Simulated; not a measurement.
## Band structure of SnAs

```xyz
2
Lattice="0.0000 2.8405 2.8405 2.8405 0.0000 2.8405 2.8405 2.8405 0.0000" Properties=species:S:1:pos:R:3 pbc="T T T"
Sn    0.0000    0.0000    0.0000
As    2.8405    2.8405    2.8405
```

Atom numbers follow the list: Sn1, As2.

The cell is COD entry 9008723, as deposited and not checked against the literature; nothing was relaxed. It differs from other determinations.

Spin–orbit coupling is left out, though it moves levels of the heavy atoms by tenths of an eV or more.

Level of theory: DFT, PBE, all-electron LAPW, scalar-relativistic.

Sampling and basis: a Γ-centred 11×11×11 k mesh, Fermi–Dirac smearing of 0.05 eV, basis error target 0.5 meV/atom, no spin polarisation.

Points in fractions of the reciprocal vectors of this cell: Γ (0, 0, 0), X (0.5, 0, 0.5), U (0.625, 0.25, 0.625), K (0.375, 0.375, 0.75), L (0.5, 0.5, 0.5), W (0.5, 0.25, 0.75). The path joins them by straight lines in the order Γ–X–U–K–Γ–L–W–X; legs that retrace an earlier one aren't tabulated. Energies are in eV from the Fermi level.

(1) Metal or insulator at this level of theory?

(2) Tabulate bands 19 to 25, counted from the lowest band of the run, along the path.

## Answers

(1) No gap opens: metallic or semimetallic.

(2) 
```tsv
k (1/Å)	point	band 19	band 20	band 21	band 22	band 23	band 24	band 25
0.00	Γ	-13.43	-2.57	-1.21	-1.21	-1.21	5.52	5.52
0.28		-13.18	-4.00	-1.65	-1.65	0.71	2.82	4.86
0.55		-12.44	-5.33	-2.52	-2.52	-1.13	3.63	4.16
0.83		-11.36	-6.04	-4.06	-3.22	-3.22	2.87	7.05
1.11	X	-10.70	-6.05	-5.59	-3.47	-3.47	2.61	7.64
1.20		-10.68	-6.01	-5.81	-3.43	-3.27	2.75	7.36
1.30		-10.65	-6.30	-5.91	-3.30	-2.85	3.16	6.70
1.40		-10.61	-6.86	-5.74	-3.10	-2.37	3.80	5.90
1.50	U	-10.60	-7.34	-5.51	-2.82	-1.89	4.48	5.07
1.67		-10.62	-7.51	-5.18	-3.56	-0.59	3.40	5.23
1.84		-10.64	-7.58	-4.62	-4.36	0.78	1.95	6.02
2.00		-10.62	-7.51	-5.18	-3.56	-0.59	3.40	5.23
2.17	K	-10.60	-7.34	-5.51	-2.82	-1.89	4.48	5.07
2.47		-11.20	-7.63	-4.47	-1.59	-0.37	2.83	3.67
2.76		-12.33	-6.35	-3.08	-0.47	1.50	1.88	2.01
3.05		-13.15	-4.34	-1.76	-0.90	0.34	3.66	3.77
3.35	Γ	-13.43	-2.57	-1.21	-1.21	-1.21	5.52	5.52
3.59		-13.24	-4.01	-1.18	-1.18	-0.15	4.46	4.46
3.83		-12.69	-5.99	-1.08	-1.08	0.65	2.95	2.95
4.07		-11.86	-7.77	-0.88	-0.88	0.83	1.78	1.78
4.31	L	-11.29	-8.68	-0.72	-0.72	0.84	1.29	1.29
4.50		-11.19	-8.54	-2.00	-1.44	0.67	1.22	2.54
4.70		-10.94	-8.16	-3.53	-2.97	0.63	1.55	4.70
4.89		-10.64	-7.58	-4.62	-4.36	0.78	1.95	6.02
5.09	W	-10.49	-7.20	-5.03	-5.03	0.87	2.16	5.94
5.23		-10.53	-7.03	-5.46	-4.54	-0.26	3.40	4.70
5.36		-10.60	-6.58	-5.78	-4.03	-1.69	3.63	5.17
5.50		-10.67	-5.98	-5.97	-3.63	-2.89	2.89	6.81
5.64	X	-10.70	-6.05	-5.59	-3.47	-3.47	2.61	7.64
```

Run time: the run behind this (2 atoms in its input) took 21 s (wall time) on one thread (processor not recorded). Launch command: `dft run input.yaml --threads 1 --pin off --max-ram 2048MiB --backend cpu --events-out ev --progress --plain --runs-dir out`. The program was a development build.
